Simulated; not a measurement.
# Energy ranking of C structures

Theory: DFT r2SCAN, scalar-relativistic, plane waves, PAW. Settings: cutoff 500 eV, Γ-centred meshes no coarser than 0.19 Å⁻¹ for metals and 0.3 Å⁻¹ for insulators (2π included), Gaussian smearing.

All energies are static (0 K, no zero-point motion). Larger cells and other orderings weren't all tried, so the list isn't exhaustive. For metals, differences of a few meV/atom aren't resolved. Weakly bound directions are ill-defined at this level, which has no dispersion term (C R-3m, C P6_3/mmc, C Fmmm, C P-3m1, C P6/mmm). No run is spin-polarised.

```csv
#,started from,space group,atoms,V (Å³/atom),ΔE (meV/atom),gap on mesh (eV)
1,database cell,R-3m (No. 166),2,9.2,0,0.89
2,database cell,P6_3/mmc (No. 194),4,9.2,1,0.00
3,database cell,Fmmm (No. 69),2,9.3,1,0.64
4,database cell,R-3m (No. 166),4,9.5,3,0.19
5,database cell,R-3m (No. 166),8,12.3,5,0.01
6,database cell,P6_3/mmc (No. 194),12,12.9,7,0.01
7,database cell,R-3m (No. 166),4,14.6,9,0.00
8,database cell,P-3m1 (No. 164),4,31.7,9,0.00
9,database cell,P6/mmm (No. 191),2,22.3,18,0.00
10,database cell,Fd-3m (No. 227),2,5.6,113,4.39
11,database cell,P6_3/mmc (No. 194),16,5.6,118,4.65
12,database cell,P6_3/mmc (No. 194),4,5.7,141,3.60
13,"omega type, changed",P6/mmm (No. 191),3,14.1,1029,0.00
14,"trigonal selenium type, changed",P6/mmm (No. 191),1,15.9,1036,0.00
15,"alpha-boron type, changed",R-3m (No. 166),12,12.8,1609,0.00
16,"indium (bct) type, changed",I4/mmm (No. 139),1,8.9,2763,0.00
17,simple cubic type,Pm-3m (No. 221),1,5.6,2917,0.00
18,"samarium (9R) type, changed",R-3m (No. 166),3,7.5,3079,0.00
19,simple hexagonal type,P6/mmm (No. 191),1,5.6,3126,0.00
20,"hcp type, changed",P6_3/mmc (No. 194),2,8.4,4176,0.00
21,bcc type,Im-3m (No. 229),1,6.8,4622,0.00
22,beta-tungsten (A15) type,Pm-3n (No. 223),8,7.4,4824,0.00
23,fcc type,Fm-3m (No. 225),1,7.4,4829,0.00
```

The first two are tied within the noise. The first: Space group R-3m (No. 166), trigonal, a = 2.456 Å, c = 10.595 Å. Around C lie 3 C at 1.42 Å.

```xyz
2
Lattice="1.2280 0.7090 3.5315 -1.2280 0.7090 3.5315 0.0000 -1.4179 3.5315" Properties=species:S:1:pos:R:3 pbc="T T T"
C     0.0000    0.0000    3.5316
C     0.0000    0.0000    7.0629
```

The second: Space group P6_3/mmc (No. 194), hexagonal, a = 2.456 Å, c = 7.040 Å. C on Wyckoff site b (2 atoms of the primitive cell) has 3 C at 1.42 Å; C on Wyckoff site c (2 atoms of the primitive cell) is coordinated by 3 C at 1.42 Å.

Timing: 37 of the runs behind this (r2SCAN cell relaxation) took 3.4 s to 11 min of wall time each (median 43 s), on 1 to 4 threads of various AMD EPYC, Arm Neoverse and Intel Xeon processors (where recorded). Some hosts were shared with other jobs. The program was a development build.
